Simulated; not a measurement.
Input of a run:

input.yaml

```yaml
crystal:
  lattice:
    - [1.3993909325, 2.4238161948, 0.0]
    - [-4.1981727975, 2.4238161948, 0.0]
    - [0.0, 0.0, 4.618273]
  atoms:
    - { symbol: Ni, position: [0.0, 0.0, 0.5], spin: -0.06 }
    - { symbol: Ni, position: [0.5, 0.5, 0.5], spin: 0.31 }
    - { symbol: O, position: [0.5, 0.1666666667, 0.293961] }
    - { symbol: O, position: [0.0, 0.6666666667, 0.293961] }
    - { symbol: O, position: [0.5, 0.8333333333, 0.706039] }
    - { symbol: O, position: [0.0, 0.3333333333, 0.706039] }
hamiltonian:
  xc: pbe
  pseudopotentials: { kind: paw }
  hubbard: { sites: [{ species: Ni, l: d, u_eff: 6.0 }] }
magnetization:
  spin_polarized: true
kpoints:
  mp_grid: { grid: [7, 4, 5] }
scf:
  occupations: { method: fermi_dirac, width: 0.05 }
output:
  forces: true
  stress: true
  eigenvalues: true
```

Potentials or basis: built-in PAW.

Run with:

```sh
$ dft run input.yaml --threads 2 --pin off --max-ram 5632MiB --backend cpu --events-out ev --progress --plain --runs-dir out
```

Question: Estimate the absolute moment.

Answer: 0.00 μB per cell.

Question: Estimate the band gap on the k mesh.

Answer: 1.41 eV.

Question: Predict the largest force.

Answer: 0.146 eV/Å.

Stress tensor (GPa, compression positive):
```
3.96 0.00 0.00
0.00 3.96 0.00
0.00 0.00 3.25
```

Caveat: the magnetic or orbital state may not be the lowest; odd divisions of the mesh miss points on the zone boundary, where band edges often lie, so the gap on the mesh can be too wide; the pressure holds a Pulay correction of +0.9 GPa for the finite cutoff; the starting moments weren't kept. A k mesh can miss the band edges.

The PBE+U single point behind this (6 atoms in its input) took 52 s of wall time on 2 threads of Arm Neoverse V2, with a peak memory of 0.5 GiB. The host was shared, and the program was a development build.
